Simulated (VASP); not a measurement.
# CdTe in VASP: relaxing the cell with several functionals

Where does zincblende CdTe come to rest with PBE, r2SCAN, PBEsol and LDA?

The runs shown are made with VASP 6.6.1. PAW datasets, plane waves, zero pressure. Spin-unpolarised throughout; all numbers are computed.

## Step 1: The system as given

It is cubic, F-43m (No. 216); a = 6.427 Å in the conventional setting, 33.19 Å³ an atom. Cd has 4 Te at 2.78 Å; Te has 4 Cd at 2.78 Å.

The structure in full:

```cif
data_structure
_symmetry_space_group_name_H-M 'P 1'
_symmetry_Int_Tables_number 1
_cell_length_a 4.5448
_cell_length_b 4.5448
_cell_length_c 4.5448
_cell_angle_alpha 60.000
_cell_angle_beta 60.000
_cell_angle_gamma 60.000
_cell_volume 66.38
loop_
_atom_site_label
_atom_site_type_symbol
_atom_site_fract_x
_atom_site_fract_y
_atom_site_fract_z
_atom_site_occupancy
Cd1 Cd 0.00000 0.00000 0.00000 1
Te1 Te 0.25000 0.25000 0.25000 1
```

## Step 2: Relaxing with PBE

INCAR

```
ENCUT = 600.000000
SIGMA = 0.020000
EDIFF = 1.00e-07
EDIFFG = -5.00e-03
GGA = PE
PREC = Accurate
IBRION = 2
ISIF = 3
ISMEAR = -1
NBANDS = 16
NELM = 120
NSW = 40
LASPH = .TRUE.
LCHARG = .FALSE.
LWAVE = .FALSE.
LREAL = .FALSE.
```

KPOINTS

```
KPOINTS created by Atomic Simulation Environment
0
Gamma
6 6 6
0 0 0
```

POSCAR

```
Cd Te
 1.0000000000000000
     0.0000000000000000    3.2136470683999998    3.2136470683999998
     3.2136470683999998    0.0000000000000000    3.2136470683999998
     3.2136470683999998    3.2136470683999998    0.0000000000000000
 Cd  Te
   1   1
Cartesian
  0.0000000000000000  0.0000000000000000  0.0000000000000000
  1.6068235341999999  1.6068235341999999  1.6068235341999999
```

Potentials: the recommended PBE PAW datasets, 18 valence electrons in the neutral cell.

After this run come: Relaxation with r2SCAN; Relaxing with PBEsol; Relaxation with LDA.

**Question.** What will these runs give? Wanted: for each run, a; volume; space group.

**Answer**, as computed:

```
 level  a (Å)  volume (Å³/atom)  space group
   PBE  6.623            36.317        F-43m
r2SCAN  6.561            35.311        F-43m
PBEsol  6.496            34.269        F-43m
   LDA  6.420            33.082        F-43m
```

What this shows: The PBE run changed the volume by +9.4 % from its own start of 33.19 Å³/atom. LDA gives the smallest cell and PBE the largest, 9.8 % apart in volume. LDA's volume lies 8.9 % below PBE's. A measured a is 6.486 Å (quoted in “Electronic structure, structural and optical properties of thermally evaporated CdTe thin films”, 2006, arxiv:cond-mat/0608141); the misses are PBE +2.1 %, r2SCAN +1.2 %, PBEsol +0.2 %, LDA -1.0 %. 2 values of this kind are on record in papers (6.482 to 6.486 Å); this one was drawn at random.

**Sources of the measured values.**

**Q: What is the structure, and how large is the cell?**

A: The phase is cubic zinc blende, space group $F\bar{4}3m$, and the compiled cell edge at room temperature is $a = 6.4805 \pm 0.0004$ Å [1]. A static, zero-kelvin cell should be smaller by several thousandths of an ångström, because thermal expansion and zero-point motion both enlarge the measured one; that is well beyond the quoted uncertainty. In a nanocrystalline quantum-dot film on ZMO/CdS, annealed at low temperature, electron microscopy gives a (111) spacing of about $0.369$ nm [13]. This is a little over 1% below the spacing implied by the bulk cell, and is a doubtful guide to the ideal crystal.

**Q: What are the band gap and the nearby optical energies?**

A: The compiled gap is $1.606$ eV at 2 K [3], and the free-exciton binding energy is $10$ meV [6]. An exciton line therefore lies below the gap by that amount. Spin-orbit splitting raises the valence-band top, so a calculation without it should give a gap larger by about $0.3$ eV, other things being equal. Zero-point motion lowers the measured gap further. The $E_1$ transition is put at $3.44$ eV at 77 K and $3.28$ eV at room temperature [5], a fall of $0.16$ eV on warming.

**Q: What are the zone-centre phonons and the dielectric constants?**

A: Compiled room-temperature Raman values are $140$ cm$^{-1}$ for the TO mode and $169$ cm$^{-1}$ for the LO mode [2]. A second compilation has $140$ and $170$ cm$^{-1}$ [5], and infrared reflectivity also gives $140$ cm$^{-1}$ for TO [10]. The static relative permittivity is $10.2$ [4] and the high-frequency constant $7.2$ [7], both at room temperature. With the TO and LO frequencies above, they satisfy the Lyddane–Sachs–Teller relation to within a few per cent. Like the other figures from reference works, these suit a general comparison better than a fine test.

**Q: How stiff is the crystal, and how do its bands respond to shear?**

A: The compiled elastic constants are $C_{11} = 53.3$, $C_{12} = 36.5$ and $C_{44} = 20.4$ GPa [9]. The first two imply a bulk modulus of about $42$ GPa, as also tabulated [8]. For the valence-band shear deformation potential $b$, one paper quotes two earlier experimental results, $-1.05 \pm 0.01$ eV and $1.24$ eV, the second printed without a minus sign [12]. Their magnitudes differ by roughly $0.2$ eV. The same paper describes its own result as close to the first [12].

**Q: What happens under pressure?**

A: In a Bridgman-grown n-type single crystal compressed at room temperature, resistivity, carrier density and mobility change abruptly at about $4$ GPa [11]. The authors assign this to the transition to the rock-salt phase and find it in agreement with X-ray diffraction [11]. An onset seen on compression can lie above the equilibrium pressure that calculated enthalpies give.

Sources

[1] a printed reference work, on crystal structures and unit cells of minerals
[2] a printed reference work, on zone-centre phonons in semiconductors and insulators
[3] a printed reference work, on properties of compound semiconductors and elemental semiconductors
[4] a printed reference work, on semiconductor lattice properties for microwave transistors
[5] a printed reference work, on Raman scattering in narrow gap semiconductors
[6] a printed reference work, on luminescence-related properties of II-VI compound semiconductors
[7] a printed reference work, on mercury cadmium telluride alloy properties for infrared detectors
[8] a printed reference work, on semiconductor families for infrared photodetectors
[9] a printed reference work, on elastic constants of cubic semiconductor crystals
[10] a printed reference work, on infrared lattice optical properties of polar semiconductors
[11] "Hall-effect and resistivity measurements in CdTe and ZnTe at high pressure: Electronic structure of impurities in the zincblende phase and the semi-metallic or metallic character of the high-pressure phases" (2010, arXiv:1009.4304)
[12] "Angle-resolved optically detected magnetic resonance as a tool for strain determination in nanostructures" (2021, arXiv:2106.06451)
[13] "Study on the Aqueous CdTe Quantum Dots Solar Device Deposited by Blade Coating on Magnesium Zinc Oxide Window Layer" (2022, doi:10.3390/nano12091523)

From “Electronic structure, structural and optical properties of thermally evaporated CdTe thin films”, 2006, arxiv:cond-mat/0608141, for a bulk crystal of CdTe: lattice constant a 6.486 Å.
